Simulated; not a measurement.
**Lattice dynamics at Γ of RbBH4 (F-43m)**

Perturbation theory with PBEsol on the PBEsol cell, ground state and force constants on a 6×6×6 mesh. Calculated for a static, non-magnetic cell.

The symmetry is F-43m (No. 216, cubic); a = 6.853 Å in the conventional setting, 13.41 Å³ an atom. Around Rb lie 12 H at 2.89 Å and 6 B at 3.43 Å; around B lie 4 H at 1.23 Å and 6 Rb at 3.43 Å; around H lie 1 B at 1.23 Å and 3 Rb at 2.89 Å.

```xyz
6
Lattice="0.0000 3.4263 3.4263 3.4263 0.0000 3.4263 3.4263 3.4263 0.0000" Properties=species:S:1:pos:R:3 pbc="T T T"
Rb    0.0000    0.0000    0.0000
B     3.4263    3.4263    3.4263
H     4.1390    4.1390    4.1390
H     4.1390    2.7136    2.7136
H     2.7136    2.7136    4.1390
H     2.7136    4.1390    2.7136
```

Optical modes without the longitudinal term:

| ω (cm⁻¹) | degeneracy | IR intensity, summed over the level ((D/Å)²/amu) |
| --- | --- | --- |
| 164 | 3 | 7.19 |
| 320 | 3 | 0.00 |
| 1063 | 3 | 3.80 |
| 1192 | 2 | 0.00 |
| 2279 | 1 | 0.00 |
| 2329 | 3 | 31.53 |

All optical modes at Γ are real, from 164 to 2329 cm⁻¹ without the longitudinal term; this says nothing of other wave vectors. With the long-range field the highest mode reaches 2354 cm⁻¹. Of the real levels 3 are infrared active, the strongest at 2329 cm⁻¹.

ε∞: 2.40 in all directions. With the ions relaxed, ε⁰ is 4.8 in all directions. Born charges, averaged over directions: Rb +1.17, B +0.16, H -0.33 e.

For comparison, on the r2SCAN cell the mean ε∞ is 2.24 with r2SCAN (ground state on 6×6×6; least gap 6.49 eV in its run on 6×6×6 and the special points), 2.29 with PBE (ground state on 6×6×6; least gap 6.09 eV in its run on 6×6×6 and the special points).

The runs are scalar-relativistic, without spin-orbit coupling.

Timing: 8 timed runs behind this needed 1.4 to 9.6 s of wall time each (median 3.5 s), on 4 threads of Arm Neoverse V2. For example: PBE band structure (6 atoms), 1.4 s; r2SCAN single point (6 atoms), 1.7 s; PBEsol relaxation (6 atoms), 2 s; PBE relaxation (6 atoms), 2.9 s; r2SCAN relaxation (6 atoms), 4.6 s; PBEsol phonon run, 9.6 s. The times give a sense of scale, and aren't a controlled comparison. The hosts were shared with other jobs. The program was a development build.
